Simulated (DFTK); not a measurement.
SiC (Moissanite 3C) in DFTK: the effect of functional

Crystal: SiC (Moissanite 3C).

```
CELL_PARAMETERS angstrom
0.00000 2.17900 2.17900
2.17900 0.00000 2.17900
2.17900 2.17900 0.00000
ATOMIC_POSITIONS crystal
Si 0.00000 0.00000 0.00000
C 0.75000 0.75000 0.75000
```

Alike in all runs:

| Property | Result |
| --- | --- |
| Program | DFTK 0.8.2 |
| Task | single point |
| Potentials or basis | SG15 1.2 (PBE) |
| Cutoff | 1225 eV |
| k mesh | 10 × 10 × 10 |
| Occupations | fermi-dirac, width 0.05 eV |
| Spin | no spin polarisation |

Problem. One run gave: gap on the mesh 2.08 eV; pressure 2.7 GPa. Which functional did it use?
A. TASK
B. PBEsol
C. LDA
D. r2SCAN
E. AM05

Solution. A.

```tsv
functional	gap on the mesh (eV)	pressure (GPa)
LDA	1.22	2.7
PBE	1.38	3.5
PBEsol	1.23	2.7
RPBE	1.45	4.0
BLYP	1.76	6.5
AM05	1.21	2.7
WC	1.27	2.4
r2SCAN	1.72	1.2
SCAN	1.69	1.2
TASK	2.08	2.7
```

Caveats: the potentials were made for another functional, which shifts forces and pressure (some runs).

A k mesh can miss the band edges.

Run times: 10 timed runs behind this (inputs of 2 atoms) took 69 s to 3.2 min of wall time each (median 81 s), on one thread of AMD EPYC 9R45 (Zen 5). Of these: LDA single point, 69 s; TASK single point, 3.2 min. The times give a sense of scale, and aren't a controlled comparison. The hosts were shared, so the times are rough.
